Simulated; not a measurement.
## Polymorphs of BaSn₅

Level of theory: DFT PBE, scalar-relativistic, plane waves, PAW. All cells share a 420 eV cutoff and Γ-centred k meshes spaced at most 0.3 Å⁻¹ (0.19 for metals, 2π included).

Temperature and zero-point effects are left out. Only the structures computed here compete, so a lower one can exist. For metals, differences of a few meV/atom aren't resolved. No run is spin-polarised.

```json
{"#": "1", "started from": "database cell", "space group": "P6/mmm (No. 191)", "atoms": "6", "V (Å³/atom)": "30.9", "ΔE (meV/atom)": "0", "gap on mesh (eV)": "0.00"}
{"#": "2", "started from": "sites of a reported Be5Au cell", "space group": "F-43m (No. 216)", "atoms": "6", "V (Å³/atom)": "31.1", "ΔE (meV/atom)": "103", "gap on mesh (eV)": "0.00"}
```

The lowest structure: Space group P6/mmm (No. 191), hexagonal, a = 5.436 Å, c = 7.235 Å. Ba is coordinated by 14 Sn at 3.62–3.78 Å; Sn on Wyckoff site h (4 atoms of the primitive cell) has 4 Sn at 3.01–3.14 Å, 3 Sn at 3.48 Å and 3 Ba at 3.78 Å (next Sn at 4.22 Å); Sn on Wyckoff site a (1 atom of the primitive cell) is coordinated by 12 Sn at 3.48 Å and 2 Ba at 3.62 Å. Its energy against the elements is -0.31 eV/atom. Energies over the elements count from the lowest elemental structures computed at the same level, with no empirical corrections.

Space group P6/mmm (No. 191). a = 5.436 Å, b = 5.436 Å, c = 7.235 Å, α = 90.00°, β = 90.00°, γ = 120.00°
```
atom  site  symmetry       x       y       z
  Ba    1b     6/mmm  0.0000  0.0000  0.5000
  Sn    4h       3m.  0.6667  0.3333  0.7919
  Sn    1a     6/mmm  0.0000  0.0000  0.0000
```

The second: Space group F-43m (No. 216), cubic, a = 9.066 Å. Around Ba lie 16 Sn at 3.76–3.93 Å; Sn on Wyckoff site e (4 atoms of the primitive cell) is coordinated by 6 Sn at 3.17–3.24 Å, 3 Sn at 3.76 Å and 3 Ba at 3.76 Å; Sn on Wyckoff site d (1 atom of the primitive cell) is coordinated by 12 Sn at 3.76 Å and 4 Ba at 3.93 Å.

Time and hardware: 7 of the runs behind this needed 3.5 s to 3.5 min of wall time each (median 53 s), on 1 to 4 threads of Arm Neoverse V1 or Intel Xeon Platinum 8259CL (Skylake/Cascade Lake), where recorded. Launch command of the longest: `dft run input.yaml --threads 1 --pin off --max-ram 2560MiB --backend cpu --events-out ev --progress --plain --runs-dir out`. Some hosts were shared with other jobs. The program was a development build.
